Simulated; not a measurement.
This script drives the program, Python API.

`run_field.py`:
```python
"""A slab of MgCd in an electric field."""

import warnings

import dft as az
from ase import Atoms
from ase.build import surface
import numpy as np
from tabulate import tabulate

warnings.simplefilter("ignore", az.DeckWarning)

atoms = Atoms(
    ["Mg", "Cd"],
    scaled_positions=[
        (0.5, 0.5, 0.5),
        (0.0, 0.0, 0.0),
    ],
    cell=[
        (3.473096, 0.0, 0.0),
        (0.0, 3.473096, 0.0),
        (0.0, 0.0, 3.473096),
    ],
    pbc=True,
)
# the plane is named in the basis of this cell
rows = []
for value in [0.0, 0.1, 0.2, 0.3]:
    slab = surface(atoms, (0, 0, 1), 2, vacuum=8.0)
    slab.pbc = True
    job = (
        az.Crystal.from_ase(slab).calculation()
        .functional("pbesol")
        .basis(630)
        .accuracy("low")
        .occupations("Fermi-Dirac", width=0.3)
        .mixing("anderson", preconditioner="local_kerker")
        .eigensolver("auto")
        .scf(tolerance=1e-07)
        .kpoints(5, 5, 1)  # the mesh must be finer for metals
        .electric_field(axis=3, dipole_correction=True, amplitude=value)
    )
    report = job.run(threads=1, pin="off").report
    face = report["work_function"]
    rows.append((value, len(slab), report["free_energy_ev"], face["dipole_moment_e_ang"], face.get("phi_plus_ev"), face.get("phi_minus_ev")))

print(tabulate(rows, headers=["field (V/A)", "atoms", "F (eV)", "dipole (e A)", "phi upper (eV)", "phi lower (eV)"], floatfmt=".4f", missingval="-"))
print(f"induced dipole per field: {np.polyfit([row[0] for row in rows], [row[3] for row in rows], 1)[0]:.3f} e A^2/V")
```

It is started by `python run_field.py`. Estimate its wall time and peak memory on 1 thread of Arm Neoverse V1, with other jobs on the host.

It took about 57 s, with a peak of 0.62 GiB, for 4 runs of the engine.

`python run_field.py` gives:
```text
  field (V/A)    atoms       F (eV)    dipole (e A)    phi upper (eV)    phi lower (eV)
-------------  -------  -----------  --------------  ----------------  ----------------
       0.0000        4  -20191.6264          0.0269            3.6582            4.0619
       0.1000        4  -20191.6320          0.0862            -                 -
       0.2000        4  -20191.6436          0.1453            -                 -
       0.3000        4  -20191.6611          0.2044            -                 -
induced dipole per field: 0.591 e A^2/V
```

Notes:
- These settings explore the input space; cutoff and mesh may be short of convergence.
- For a metal this k-point mesh is coarse: on a finer one energies can move by several to tens of meV an atom and pressures by half a GPa or more, differences at one mesh by less.
- The smearing is wide enough that free energy and stress hold a thermal part of the electrons.
- The structure comes from a database of computed cells and needn't be a stable or known phase.
- The slabs are thin, unrelaxed cuts of the structure as given, on a modest mesh, so the surface energy isn't converged; Miller indices refer to the cell as typed, and unlike faces give only a mean.

(Lines on the test bed's own set-up are left out of the output.)
